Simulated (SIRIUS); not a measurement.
# AlPt (P1) in SIRIUS: single point with PBEsol

Aim: the single point of AlPt with PBEsol.

Everything below comes from runs of SIRIUS 7.12.0. Logs are shortened: lines on timing, memory, paths and dates and some standing lists are left out, and cuts for length are marked. The log counts tension as positive stress, the text compression.

## Step 1: The cell of the first run

The typed cell holds 2 atoms: a = 3.092 Å, b = 3.092 Å, c = 3.092 Å, α = 90.00°, β = 90.00°, γ = 90.00°.

The cell comes from a database or a generator and needn't be the stable form of this composition.

## Step 2: Single point, PBEsol (atoms moved at random, drawn with an rms of 0.05 Å)

Input file sirius.json:

```json
{
  "control": {
    "processing_unit": "cpu",
    "verbosity": 2,
    "num_bands_to_print": 18,
    "print_forces": true,
    "print_stress": true
  },
  "parameters": {
    "electronic_structure_method": "pseudopotential",
    "xc_functionals": ["XC_GGA_X_PBE_SOL", "XC_GGA_C_PBE_SOL"],
    "gk_cutoff": 9.2,
    "pw_cutoff": 18.4,
    "ngridk": [9, 9, 9],
    "shiftk": [0, 0, 0],
    "smearing": "fermi_dirac",
    "smearing_width": 0.0018374661,
    "num_bands": 18,
    "num_mag_dims": 0,
    "num_dft_iter": 100,
    "energy_tol": 1e-08,
    "density_tol": 1e-06
  },
  "iterative_solver": {
    "type": "davidson",
    "min_tolerance": 1e-10
  },
  "mixer": {
    "type": "anderson",
    "beta": 0.7,
    "max_history": 8
  },
  "settings": {
    "tol_ne": 1e-10,
    "pseudo_grid_cutoff": 6.5
  },
  "unit_cell": {
    "lattice_vectors": [
      [5.842175241682, 0.0, 0.0],
      [0.0, 5.842175241682, 0.0],
      [0.0, 0.0, 5.842175241682]
    ],
    "atom_coordinate_units": "lattice",
    "atom_types": ["Pt", "Al"],
    "atom_files": {
      "Al": "Al.json",
      "Pt": "Pt.json"
    },
    "atoms": {
      "Pt": [
        [0.506285, 0.519695, 0.490674]
      ],
      "Al": [
        [-0.000984, -0.005282, 0.003854]
      ]
    }
  }
}
```

Potentials or basis: PseudoDojo 0.4.1 PBEsol standard (scalar relativistic).

The run is started by

```
> upf_to_json Al.upf
> upf_to_json Pt.upf
> OMP_NUM_THREADS=1 sirius.scf --input=sirius.json --output=out.json --task=0
```

The log of the run:

```text
[info] SIRIUS version : 7.12.0
[info] number of MPI ranks           : 1
[info] MPI grid                      : 1 1
[info] maximum number of OMP threads : 1
[fft] FFT context for density and potential
[fft] =====================================
[fft]   comm size                             : 1
[fft]   plane wave cutoff                     : 18.4
[fft]   grid size                             : 40 40 40   total : 64000
[fft]   grid limits                           : -19 20   -19 20   -19 20
[fft]   number of G-vectors within the cutoff : 10432
[fft]   local number of G-vectors             : 10432
[fft]   number of G-shells                    : 587
[fft] FFT context for coarse grid
[fft] =====================================
[fft]   comm size                             : 1
[fft]   plane wave cutoff                     : 18.4
[fft]   grid size                             : 40 40 40   total : 64000
[fft]   grid limits                           : -19 20   -19 20   -19 20
[fft]   number of G-vectors within the cutoff : 10432
[fft]   local number of G-vectors             : 10432
[fft]   number of G-shells                    : 587
[unit cell] lattice vectors
[unit cell]   a1 :       5.8421752417      0.0000000000      0.0000000000
[unit cell]   a2 :       0.0000000000      5.8421752417      0.0000000000
[unit cell]   a3 :       0.0000000000      0.0000000000      5.8421752417
[unit cell] reciprocal lattice vectors
[unit cell]   b1 :       1.0754873052      0.0000000000      0.0000000000
[unit cell]   b2 :       0.0000000000      1.0754873052      0.0000000000
[unit cell]   b3 :       0.0000000000      0.0000000000      1.0754873052
[unit cell] unit cell volume :       199.39935068 [a.u.^3]
[unit cell] 1/sqrt(omega)    :         0.07081710
[unit cell] MT volume        :         0.00000000 ( 0.00%)
[unit cell] IT volume        :       199.39935068 (100.00%)
[unit cell] number of atom types : 2
[unit cell] type id : 0 symbol : Pt mt_radius :  13.570000 num_atoms : 1
[unit cell] type id : 1 symbol : Al mt_radius :  18.750000 num_atoms : 1
[unit cell] total number of atoms : 2
[unit cell] number of symmetry classes : 2
[unit cell] number of PAW atoms : 0
[unit cell] atom id  type id  class id             position                      vector_field
[unit cell] ------------------------------------------------------------------------------------------
[unit cell]      0        0        0      0.50628   0.51970   0.49067      0.00000   0.00000   0.00000
[unit cell]      1        1        1     -0.00098  -0.00528   0.00385      0.00000   0.00000   0.00000
[unit cell] atom id         position (Cartesian, a.u.)
[unit cell] ---------------------------------------------
[unit cell]      0       2.957806    3.036149    2.866603
[unit cell]      1      -0.005749   -0.030858    0.022516
[unit cell] class id : 0 atom id : 0
[unit cell] class id : 1 atom id : 1
[unit cell] minimum bond length:     4.906817
[unit cell] total number of pseudo wave-functions: 14
[sym] space group number   : 1
[sym] international symbol : P1
[sym] Hall symbol          : P 1
[sym] space group transformation matrix :
[sym]   1.0000  0.0000  0.0000
[sym]   0.0000  1.0000  0.0000
[sym]   0.0000  0.0000  1.0000
[sym] space group origin shift :
[sym]   0.0000  0.0000  0.0000
[sym] number of space group operations  : 1
[sym] number of magnetic group operations : 1
[sym] metric tensor error: 0.0000e+00
[sym] rotation matrix error: 0.0000e+00
[sym] symmetry operations
[... list of symmetry operations ...]
[atom type] label          : Pt
[atom type] --------------------------------------------------------------------------------
[atom type] symbol         : Pt
[atom type] name           :
[atom type] zn             : 18
[atom type] mass           : 0
[... 255 lines left out ...]
[find] | SCF iteration  10 out of 100|
[find] +------------------------------+
[diagonalize] iterative solver tolerance (occupied, empty): 1.87266e-07 1.87266e-07
[diagonalize] average number of iterations: 1.72329
[diagonalize] Lowest band energies
[diagonalize] ik:    0   -3.019419   -1.332751   -1.332708   -1.332632    0.195064    0.414274    0.414394    0.522915    0.523442    0.523530    0.761760    0.761768    0.762230    0.952095    0.952582    0.969638    1.263006    1.263046
[diagonalize] ik:    1   -3.019410   -1.333055   -1.332704   -1.332608    0.203355    0.416652    0.417109    0.515145    0.515704    0.524242    0.717137    0.776594    0.777509    0.937029    0.962339    1.020501    1.227589    1.229304
[diagonalize] ik:    2   -3.019387   -1.333883   -1.332639   -1.332542    0.227428    0.420452    0.422685    0.498040    0.498532    0.526298    0.647844    0.814774    0.815460    0.902833    0.971871    1.128182    1.153059    1.154405
[diagonalize] ik:    3   -3.019361   -1.334822   -1.332565   -1.332467    0.264759    0.408643    0.430017    0.481652    0.482117    0.528680    0.601378    0.865845    0.866232    0.868930    0.985810    1.076287    1.077676    1.140427
[diagonalize] ik:    4   -3.019343   -1.335434   -1.332516   -1.332418    0.308728    0.373977    0.435126    0.472151    0.472617    0.530260    0.586927    0.848177    0.920516    0.920812    0.993725    1.009150    1.023413    1.075025
[diagonalize] ...
[diagonalize] ik:  360   -3.019259   -1.335137   -1.335110   -1.332539    0.345063    0.419399    0.453179    0.457011    0.529459    0.530302    0.584138    0.669992    0.744068    0.900441    1.016556    1.029401    1.128460    1.171340
[diagonalize] ik:  361   -3.019259   -1.335140   -1.335107   -1.332539    0.345062    0.419430    0.453253    0.456950    0.529443    0.530205    0.584128    0.670079    0.744093    0.900335    1.016980    1.029278    1.128298    1.171029
[diagonalize] ik:  362   -3.019276   -1.335178   -1.334533   -1.332589    0.345815    0.398134    0.451118    0.465783    0.498473    0.521364    0.596168    0.714524    0.780942    0.890665    0.996996    1.031249    1.119732    1.192479
[diagonalize] ik:  363   -3.019302   -1.335271   -1.333615   -1.332665    0.338673    0.379670    0.449142    0.458334    0.500892    0.507641    0.593645    0.784006    0.835897    0.877990    0.951640    1.042960    1.119975    1.189119
[diagonalize] ik:  364   -3.019325   -1.335354   -1.332813   -1.332725    0.323254    0.374212    0.442869    0.460237    0.490879    0.516586    0.589698    0.839576    0.858290    0.917028    0.924315    1.041872    1.076618    1.168798
[find] Charges and magnetic moments
[find] --------------------------------------------------------------------------------
[find] total charge          : 21.000000
[find] Energy
[find] --------------------------------------------------------------------------------
[find] valence_eval_sum               :      -8.13423498
[find] <rho|V^{XC}>                   :     -18.20622388
[find] <rho|E^{XC}>                   :     -24.78670510
[find] <mag|B^{XC}>                   :       0.00000000
[find] <rho|V^{H}>                    :      59.94272547
[find] one-electron contribution      :     -49.87073658 (Ha),     -99.74147316 (Ry)
[find] hartree contribution           :      29.97136274
[find] xc contribution                :     -24.78670510
[find] ewald contribution             :     -88.25794561
[find] PAW contribution               :       0.00000000
[find] smearing (-TS)                 :      -0.00025414
[find] SCF correction                 :      -0.00000290
[find] Total energy                   :    -132.94402746 (Ha),    -265.88805492 (Ry)
[find] Free energy (E-TS)             :    -132.94428160 (Ha),    -265.88856319 (Ry)
[find] band gap (eV)                  :       0.00000000
[find] Efermi                         :       0.61817082
[find] iteration : 10, RMS (target) : 5.2116e-07 (1.0000e-06) , energy difference (target) : -2.0196e-09 (1.0000e-08)
[find] bands are converged : false
[find] iterative solver converged : false
[find] converged after 11 SCF iterations!
[find] Charges and magnetic moments
[find] --------------------------------------------------------------------------------
[find] total charge          : 21.000000
[find] Energy
[find] --------------------------------------------------------------------------------
[find] valence_eval_sum               :      -8.13423498
[find] <rho|V^{XC}>                   :     -18.20622388
[find] <rho|E^{XC}>                   :     -24.78670510
[find] <mag|B^{XC}>                   :       0.00000000
[find] <rho|V^{H}>                    :      59.94272547
[find] one-electron contribution      :     -49.87073658 (Ha),     -99.74147316 (Ry)
[find] hartree contribution           :      29.97136274
[find] xc contribution                :     -24.78670510
[find] ewald contribution             :     -88.25794561
[find] PAW contribution               :       0.00000000
[find] smearing (-TS)                 :      -0.00025414
[find] SCF correction                 :      -0.00000290
[find] Total energy                   :    -132.94402746 (Ha),    -265.88805492 (Ry)
[find] Free energy (E-TS)             :    -132.94428160 (Ha),    -265.88856319 (Ry)
[find] band gap (eV)                  :       0.00000000
[find] Efermi                         :       0.61817082
[ground_state] === stress tensor components [kbar] ===
[ground_state] === stress_kin ===
[ground_state] -37603.761975    0.080340   -0.049277
[ground_state]     0.080340-37607.004517   -0.139199
[ground_state]    -0.049277   -0.139199-37604.452076
[ground_state] === stress_har ===
[ground_state] -14751.982318   -1.534843    0.811480
[ground_state]    -1.534843-14724.144082    2.781333
[ground_state]     0.811480    2.781333-14746.074761
[ground_state] === stress_ewald ===
[ground_state] 43366.769642  -14.537202    7.746660
[ground_state]   -14.53720243467.944340   26.288903
[ground_state]     7.746660   26.28890343388.281197
[ground_state] === stress_vloc ===
[ground_state] 18213.353705   14.168137   -7.531688
[ground_state]    14.16813718088.261193  -25.637884
[ground_state]    -7.531688  -25.63788418186.777625
[ground_state] === stress_xc ===
[ground_state] -9612.848175   -0.013818    0.007327
[ground_state]    -0.013818-9612.789328    0.025019
[ground_state]     0.007327    0.025019-9612.835649
[ground_state] === stress_core ===
[ground_state] 18344.372797    0.027714   -0.014868
[ground_state]     0.02771418344.205937   -0.050025
[ground_state]    -0.014868   -0.05002518344.337370
[ground_state] === stress_nonloc ===
[ground_state] -17902.262129   -0.396777    0.212492
[ground_state]    -0.396777-17900.589214    0.716434
[ground_state]     0.212492    0.716434-17901.905789
[ground_state] === stress_us_nl ===
[ground_state] -17902.262129   -0.396777    0.212492
[ground_state]    -0.396777-17900.589214    0.716434
[ground_state]     0.212492    0.716434-17901.905789
[ground_state] === stress_total ===
[ground_state]    53.641547   -2.206449    1.182126
[ground_state]    -2.206449   55.884329    3.984581
[ground_state]     1.182126    3.984581   54.127919
[ground_state] ==== total Forces in Ha/bohr =====
[ground_state] atom:    0, force:      -0.0016747     -0.0056069      0.0030201
[ground_state] atom:    1, force:       0.0016749      0.0056078     -0.0030200
[ground_state] ==== ultrasoft contribution from Qij =====
[ground_state] atom:    0, force:       0.0000000      0.0000000      0.0000000
[ground_state] atom:    1, force:       0.0000000      0.0000000      0.0000000
[ground_state] ==== non-local contribution from Beta-projector =====
[ground_state] atom:    0, force:       0.0000976      0.0002995     -0.0001729
[ground_state] atom:    1, force:       0.0074763      0.0254509     -0.0135290
[ground_state] ==== contribution from local potential =====
[ground_state] atom:    0, force:       0.0470745      0.1605288     -0.0852177
[ground_state] atom:    1, force:      -0.0536720     -0.1829447      0.0971507
[ground_state] ==== contribution from core density =====
[ground_state] atom:    0, force:      -0.0003465     -0.0011864      0.0006277
[ground_state] atom:    1, force:      -0.0006305     -0.0021481      0.0011412
[ground_state] ==== Ewald forces from ions =====
[ground_state] atom:    0, force:      -0.0485011     -0.1652496      0.0877829
[ground_state] atom:    1, force:       0.0485011      0.1652496     -0.0877829
[~DFT_ground_state] local op. applied: 161677
[~DFT_ground_state] evp. work count: 37190.2
[~DFT_ground_state] number of iterative solver steps: 9665
```

Run time: 3.1 min. Hardware: 1 thread of Intel Xeon 6975P-C (Granite Rapids), shared host; peak memory 2.3 GiB.

What came out:

* Free energy: -3617.5982 eV
* Pressure: -5.5 GPa
* Largest force: 0.339 eV/Å
* Band gap on the k mesh: none (metal or under the smearing width)

Forces on the atoms (eV/Å):
```
Pt  -0.086 -0.288  0.155
Al   0.086  0.288 -0.155
```
